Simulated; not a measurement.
## ¹⁹¹Ir nuclear quadrupole resonance in IrCl₃

Cell: a computed structure from the Materials Project (it need not be an observed phase), taken as it stands.

```yaml
crystal:
  lattice:
    - [3.56346, -4.95784, 0.00000]
    - [3.56346, 4.95784, 0.00000]
    - [-3.52778, 0.00000, 10.50173]
  atoms:
    - { symbol: Ir, position: [0.79140, 0.04161, 0.58312] }
    - { symbol: Ir, position: [0.20860, 0.95839, 0.41688] }
    - { symbol: Ir, position: [0.04161, 0.79140, 0.08312] }
    - { symbol: Ir, position: [0.95839, 0.20860, 0.91688] }
    - { symbol: Cl, position: [0.65280, 0.90359, 0.75053] }
    - { symbol: Cl, position: [0.81406, 0.03955, 0.07490] }
    - { symbol: Cl, position: [0.18594, 0.96045, 0.92510] }
    - { symbol: Cl, position: [0.26092, 0.53490, 0.07380] }
    - { symbol: Cl, position: [0.03955, 0.81406, 0.57490] }
    - { symbol: Cl, position: [0.09641, 0.34720, 0.74947] }
    - { symbol: Cl, position: [0.34720, 0.09641, 0.24947] }
    - { symbol: Cl, position: [0.90359, 0.65280, 0.25053] }
    - { symbol: Cl, position: [0.96045, 0.18594, 0.42510] }
    - { symbol: Cl, position: [0.73908, 0.46510, 0.92620] }
    - { symbol: Cl, position: [0.53490, 0.26092, 0.57380] }
    - { symbol: Cl, position: [0.46510, 0.73908, 0.42620] }
```

Atoms are numbered from 1 in the order listed; like atoms form one site, named after its first atom.

The numbers come from a DFT calculation (PBE, plane waves and PAW, scalar-relativistic, 420 eV cutoff, Γ-centred 5×5×3 k-points, Fermi–Dirac smearing 0.02 eV).

¹⁹¹Ir: I = 3/2, Q = 816.0 mb (year-2017 value). Static lattice, zero field.

Task: Predict the zero-field ¹⁹¹Ir lines of each site.

Result: For I = 3/2 there is one line, ν = (|C_Q|/2)(1 + η²/3)^½.

```csv
site,atoms,V_zz (10²¹ V/m²),C_Q (MHz),η,line frequencies (MHz)
Ir,"1, 2, 3, 4",2.51,49.6,0.48,25.8
```

Task: And for 193Ir (I = 3/2, Q = 751.0 mb) on Ir?

Result: C_Q scales with Q to 45.7 MHz, with lines at 23.7 MHz.

Spin–orbit coupling is left out, which by the program's warning shifts gradients at and beside heavy atoms such as Ir by some per cent, and by up to a factor of two.

Hardware: 1 thread of Intel Xeon 6975P-C (Granite Rapids) (x86_64; 16 cores open to the job, memory cap 2.5 GiB, no GPU), a shared host with a load of 0.4 a core. Wall time 32 s, CPU time 32 s, peak memory 1.1 GiB.
